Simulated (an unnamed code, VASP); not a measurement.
Given: the input of a run of the unnamed code on CuNi.

The input input.yaml:

```yaml
crystal:
  lattice:
    - [1.2632857092, 0.7293583442, 4.1513705971]
    - [-1.2632857092, 0.7293583442, 4.1513705971]
    - [0.0, -1.4587166885, 4.1513705971]
  atoms:
    - { symbol: Cu, position: [0.0, 0.0, 0.0], spin: 0.6 }
    - { symbol: Ni, position: [0.5, 0.5, 0.5], spin: 1.0 }
hamiltonian:
  xc: pbe
  pseudopotentials: { kind: paw }
magnetization:
  spin_polarized: true
kpoints:
  mp_grid: { grid: [12, 12, 12] }
scf:
  occupations: { method: fermi_dirac, width: 0.05 }
output:
  forces: true
  stress: true
  eigenvalues: true
```

Potentials or basis: unnamed-code PAW.

Command:

```console
$ dft run input.yaml --threads 2 --pin off --max-ram 5120MiB --backend cpu --events-out ev --progress --plain --runs-dir out
```

Task: Set up the same calculation for VASP 6.6.1. Potentials there: VASP PAW PBE potentials, release 64 (Cu, Ni).

Result: As run (the cutoff follows the program's own potentials):

Contents of INCAR:

```
ALGO = Normal
EDIFF = 1E-7
ENCUT = 520
GGA = PE
ISIF = 2
ISMEAR = -1
ISPIN = 2
LASPH = T
LCHARG = F
LMAXMIX = 4
LORBIT = 11
LREAL = F
LWAVE = F
MAGMOM = 0.6 1
NBANDS = 22
NELM = 150
PREC = Accurate
SIGMA = 0.05
```

File KPOINTS:

```
k-points
0
Gamma
  12 12 12
```

POSCAR

```
CuNi
1.0
    1.2632857092      0.7293583442      4.1513705971
   -1.2632857092      0.7293583442      4.1513705971
    0.0000000000     -1.4587166885      4.1513705971
Cu Ni
1 1
Direct
    0.0000000000      0.0000000000      0.0000000000
    0.5000000000      0.5000000000      0.5000000000
```

Potentials or basis: VASP PAW PBE potentials, release 64 (Cu, Ni).

Run with:

```sh
$ cat potpaw_PBE.64/Cu/POTCAR potpaw_PBE.64/Ni/POTCAR > POTCAR
$ mpirun -np 1 vasp_std > vasp.out
```

Both were run:

|  | VASP | unnamed code | unnamed code less VASP |
| --- | --- | --- | --- |
| gap on the k mesh at the Fermi level (eV) | none | none | - |
| pressure (GPa) | -1.9 | -2.4 | -0.44 |
| largest component of the traceless stress (GPa) | 0.42 | 0.46 | +0.038 |
| net moment per atom (μB) | 0.00 | 0.00 | -0.001 |

A gap of «none» marks a metal or a gap that the smearing closes. The two sets of potentials don't hold the same shells in valence.

Caveats: the starting moments weren't kept (unnamed code).

Cost of the runs:

- unnamed code: 13 s of wall time on 2 threads of an Arm Neoverse V1, started by `dft run input.yaml --threads 2 --pin off --max-ram 5120MiB --backend cpu --events-out ev --progress --plain --runs-dir out`.

Each run was timed once on a host shared with other jobs, which can slow it. A time includes anything else that the run computed. The unnamed code was a development build. These times show the scale of the cost.
